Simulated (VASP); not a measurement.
Set up this calculation in VASP 6.6.1, as the native input.

- Task: band structure
- Functional: PBE
- Potentials or basis: VASP PAW PBE potentials, release 64 (Ta_sv_GW, P_GW)
- Cutoff: 600 eV
- k mesh: 11 × 11 × 11
- Occupations: fermi-dirac, width 0.05 eV
- Spin: no spin polarisation
- Further INCAR settings: ALGO = Normal; EDIFF = 1e-06

The system is TaP.

```
CELL_PARAMETERS angstrom
-1.66250 1.66250 5.70070
1.66250 -1.66250 5.70070
1.66250 1.66250 -5.70070
ATOMIC_POSITIONS crystal
Ta 0.74958 0.74958 0.00000
Ta 0.49958 0.99958 0.50000
P 0.16642 0.16642 0.00000
P 0.91642 0.41642 0.50000
```

The cell is a database's computed one.

The input as run:

POSCAR

```
TaP
1.0
   -1.6624996000      1.6624996000      5.7006965200
    1.6624996000     -1.6624996000      5.7006965200
    1.6624996000      1.6624996000     -5.7006965200
Ta P
2 2
Direct
    0.7495844200      0.7495844200      0.0000000000
    0.4995844200      0.9995844200      0.5000000000
    0.1664175700      0.1664175700      0.0000000000
    0.9164175700      0.4164175700      0.5000000000
```

INCAR.step1

```
PREC     = Accurate       # precision mode
ENCUT    = 600            # plane-wave cutoff, eV
EDIFF    = 1E-6           # SCF threshold, eV
ISMEAR   = -1             # smearing method
SIGMA    = 0.05           # smearing width, eV
LREAL    = False          # projectors in reciprocal space
LASPH    = True           # aspherical terms in the spheres
NELM     = 100            # most SCF steps
ALGO     = Normal         # electronic algorithm
ISIF     = 2              # what is computed and relaxed
LWAVE    = False          # write WAVECAR
LCHARG   = True           # write CHGCAR
LMAXMIX  = 4              # l up to which the mixer works
GGA      = PE             # functional
```

KPOINTS.step1

```
regular mesh
0
Gamma
  11 11 11
```

INCAR.step2

```
PREC     = Accurate       # precision mode
ENCUT    = 600            # plane-wave cutoff, eV
EDIFF    = 1E-6           # SCF threshold, eV
ISMEAR   = 0              # smearing method
SIGMA    = 0.05           # smearing width, eV
LREAL    = False          # projectors in reciprocal space
LASPH    = True           # aspherical terms in the spheres
NELM     = 100            # most SCF steps
ALGO     = Normal         # electronic algorithm
ISIF     = 2              # what is computed and relaxed
LWAVE    = False          # write WAVECAR
LCHARG   = False          # write CHGCAR
LMAXMIX  = 4              # l up to which the mixer works
GGA      = PE             # functional
ICHARG   = 11             # starting density
```

KPOINTS.step2

```
path GXYSGZS1NPY1Z,XP
15
line-mode
reciprocal
 0.0000000000  0.0000000000  0.0000000000  G
-0.5000000000  0.5000000000  0.0000000000  X

-0.5000000000  0.5000000000  0.0000000000  X
-0.5000000000  0.5000000000 -0.0425243085  Y

-0.5000000000  0.5000000000 -0.0425243085  Y
-0.2712621542  0.2712621542 -0.2712621542  S

-0.2712621542  0.2712621542 -0.2712621542  S
 0.0000000000  0.0000000000  0.0000000000  G

 0.0000000000  0.0000000000  0.0000000000  G
 0.5000000000  0.5000000000 -0.5000000000  Z

 0.5000000000  0.5000000000 -0.5000000000  Z
 0.2712621542  0.7287378458 -0.7287378458  S1

 0.2712621542  0.7287378458 -0.7287378458  S1
 0.0000000000  0.5000000000 -0.5000000000  N

 0.0000000000  0.5000000000 -0.5000000000  N
-0.2500000000  0.7500000000 -0.2500000000  P

-0.2500000000  0.7500000000 -0.2500000000  P
 0.0425243085  0.9574756915 -0.5000000000  Y1

 0.0425243085  0.9574756915 -0.5000000000  Y1
 0.5000000000  0.5000000000 -0.5000000000  Z

-0.5000000000  0.5000000000  0.0000000000  X
-0.2500000000  0.7500000000 -0.2500000000  P
```

Potentials or basis: VASP PAW PBE potentials, release 64 (Ta_sv_GW, P_GW).

The run is started by

```bash
$ cat potpaw_PBE.64/Ta_sv_GW/POTCAR potpaw_PBE.64/P_GW/POTCAR > POTCAR
$ cp INCAR.step1 INCAR
$ cp KPOINTS.step1 KPOINTS
$ mpirun -np 1 vasp_std > vasp.out
$ cp INCAR.step2 INCAR
$ cp KPOINTS.step2 KPOINTS
$ mpirun -np 1 vasp_std > vasp.out
```

It gave:

- Band gap along the path: none (metal or under the smearing width)

Caveat: the log is that of the step along the path at fixed density, whose energy, stress, charges and moments have no meaning; spin-orbit coupling is left out, which moves the levels of the heavy elements.

Run time: 12 min on 1 thread of Intel(R) Xeon(R) Platinum 8488C (Sapphire Rapids) (shared host), peak memory 0.56 GiB.
